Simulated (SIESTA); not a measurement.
Crystal: BaZn.

```
CELL_PARAMETERS angstrom
4.07851 0.00000 0.00000
0.00000 4.07851 0.00000
0.00000 0.00000 4.07851
ATOMIC_POSITIONS crystal
Ba 0.00000 0.00000 0.00000
Zn 0.50000 0.50000 0.50000
```

The cell comes from a database or a generator and needn't be the stable form of this composition.

```yaml
Program: SIESTA 5.4.2
Task: single point
Functional: PBE
Potentials_or_basis: PseudoDojo 0.4 standard (PBE files)
Basis: DZP (energy shift 0.003 Ry; two zetas on semicore shells; d shell added on Ba)
Grid_cutoff: 800 Ry
Energy_shift: 0.003 Ry
k_mesh: 7 × 7 × 7
Occupations: fermi-dirac, width 0.05 eV
Spin: no spin polarisation
```

On this cell: pressure -0.3 GPa; largest force zero by symmetry; band gap on the k mesh none (metal or under the smearing width).

The same run follows on a disturbed copy (atoms moved at random, drawn with an rms of 0.05 Å):

```
CELL_PARAMETERS angstrom
4.07851 0.00000 0.00000
0.00000 4.07851 0.00000
0.00000 0.00000 4.07851
ATOMIC_POSITIONS crystal
Ba 0.99201 0.99925 0.00335
Zn 0.49817 0.50186 0.48470
```

**Question.** What changes?

**Answer.** The energy (extrapolated to zero smearing) moves by +2.7 meV/atom; pressure -0.2 GPa; largest force 0.137 eV/Å; band gap on the k mesh none (metal or under the smearing width).

Forces on the atoms (eV/Å):
```
Ba   0.044  0.018 -0.126
Zn  -0.041 -0.021  0.129
```

Caveats: this set's barium file shifts pressures by up to 1 GPa against other sets; short orbitals over semicore shells can move pressures by several GPa; the valence orbitals were made in a potential fitted to the semicore shell under them, which widens gaps by tenths of an eV or more; the basis of atomic orbitals isn't converged, which shifts pressures, moduli and gaps.

Two timed runs behind this (PBE single point; inputs of 2 atoms) took 43 s of wall time each, on one thread of Arm Neoverse V1. Launch command: `siesta BaZn.fdf > BaZn.out 2>&1`. The hosts were shared with other jobs.
